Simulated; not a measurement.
Crystal: YSi.

```
Y Si
1.0
     2.14330   -5.28377    0.00000
     2.14330    5.28377    0.00000
     0.00000    0.00000    3.83365
Y Si
2 2
Direct
  0.85937 0.14063 0.25000
  0.14063 0.85937 0.75000
  0.57552 0.42448 0.25000
  0.42448 0.57552 0.75000
```

The cell is a database's computed one.

```yaml
Program: an electronic-structure code
Task: relaxation of cell and atoms
Functional: PBEsol
Potentials_or_basis: built-in PAW
Cutoff: "420 eV (not typed: the program's choice for these potentials)"
k_mesh: 7 × 7 × 7
Occupations: fermi-dirac, width 0.05 eV
Spin: no spin polarisation
Hubbard_terms: Y d U = 8 eV
```

At the start: volume 21.71 Å³/atom.

Where does the relaxation end?

It ends after 10 steps and the volume is 26.44 Å³/atom (+21.8 %); space group Cmcm (No. 63, to 0.05 Å).

Step by step:
```
step  energy change (eV)  largest force (eV/Å)  volume (Å³)
   1              0.0000                0.3935        86.83
   2             -0.3322                0.4066        99.04
   3             -0.3750                0.2670       100.32
   4             -0.4851                0.0792       103.11
   5             -0.5021                0.0127       105.01
   6             -0.5029                0.0053       105.48
   7             -0.5029                0.0035       105.61
   8             -0.5089                0.0031       105.61
   9             -0.5090                0.0054       105.77
  10             -0.5090                0.0054       105.77
```

Final structure:
```
CELL_PARAMETERS angstrom
2.11617 -5.84451 0.00000
2.11617 5.84451 0.00000
0.00000 0.00000 4.27598
ATOMIC_POSITIONS crystal
Y 0.86601 0.13399 0.25000
Y 0.13399 0.86601 0.75000
Si 0.59138 0.40862 0.25000
Si 0.40862 0.59138 0.75000
```

Caveat: the volume moved by over 15 %; the plane-wave basis is chosen anew once the cell has moved, so the energies of steps on either side of that aren't comparable; U without spin polarisation on a metal has little footing; the PAW data sets come from PBE, with cores solved anew for the run's functional, which leaves a small shift of forces and pressure; the U is typed as a test and isn't derived for this compound.

The PBEsol+U cell relaxation behind this (4 atoms in its input) needed 21 s (wall time) on 2 threads of AMD EPYC 9R45 (Zen 5), with a peak memory of 0.64 GiB. Launch command: `dft run input.yaml --threads 2 --pin off --max-ram 5632MiB --backend cpu --events-out ev --progress --plain --runs-dir out`. The host was shared, and the program was a development build.
